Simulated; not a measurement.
## What a change of settings does to a run on As

The structure is an experimental refinement, used without relaxation.

First run: DFT, LDA, all-electron LAPW, scalar-relativistic.

Command: `dft run input.yaml --threads 1 --pin off --max-ram 2048MiB --backend cpu --events-out ev --progress --plain --runs-dir out` The run took 59 s on 1 thread of Arm Neoverse V1, on a shared host.

```yaml
crystal:
  lattice:
    - [1.8797494575, 1.0852738553, 3.48577]
    - [-1.8797494575, 1.0852738553, 3.48577]
    - [0.0, -2.1705477106, 3.48577]
  atoms:
    - { symbol: As, position: [0.22754, 0.22754, 0.22754] }
    - { symbol: As, position: [0.77246, 0.77246, 0.77246] }
kpoints:
  mp_grid: { grid: [13, 13, 13] }
  band_path:
    path:
      - [0.0, 0.0, 0.0]
      - [0.5, 0.5, 0.5]
      - [0.768709909, 0.231290091, 0.5]
      - [0.5, -0.231290091, 0.231290091]
      - [0.5, 0.0, 0.0]
      - [0.0, 0.0, 0.0]
      - [0.3656450455, -0.3656450455, 0.0]
      - [0.6343549545, 0.0, 0.3656450455]
      - [0.5, 0.0, 0.5]
    npoints: 5
scf:
  occupations: { method: fermi_dirac, width: 0.05 }
hamiltonian:
  xc: lda
  pseudopotentials: { kind: all_electron, lapw: { basis_error: 0.001 } }
output:
  forces: true
  stress: true
  eigenvalues: true
```

Result: converged; pressure -1.50 GPa; largest force 0.069 eV/Å; no gap on the k mesh; 7 SCF iterations.

The input is then changed:

```diff
@@ -8,5 +8,5 @@
     - { symbol: As, position: [0.77246, 0.77246, 0.77246] }
 kpoints:
-  mp_grid: { grid: [13, 13, 13] }
+  mp_grid: { grid: [10, 10, 10] }
   band_path:
     path:
@@ -23,4 +23,5 @@
 scf:
   occupations: { method: fermi_dirac, width: 0.05 }
+  n_extra_bands: 2
 hamiltonian:
   xc: lda
@@ -30,3 +31,5 @@
   stress: true
   eigenvalues: true
+basis:
+  xc_grid: 3
```

(1) What does the second run give?

Results:

(1) It converged; energy at zero smearing -2.1 meV/atom from the first run; pressure -1.55 GPa; largest force 0.071 eV/Å; no gap on the k mesh; 9 SCF iterations.
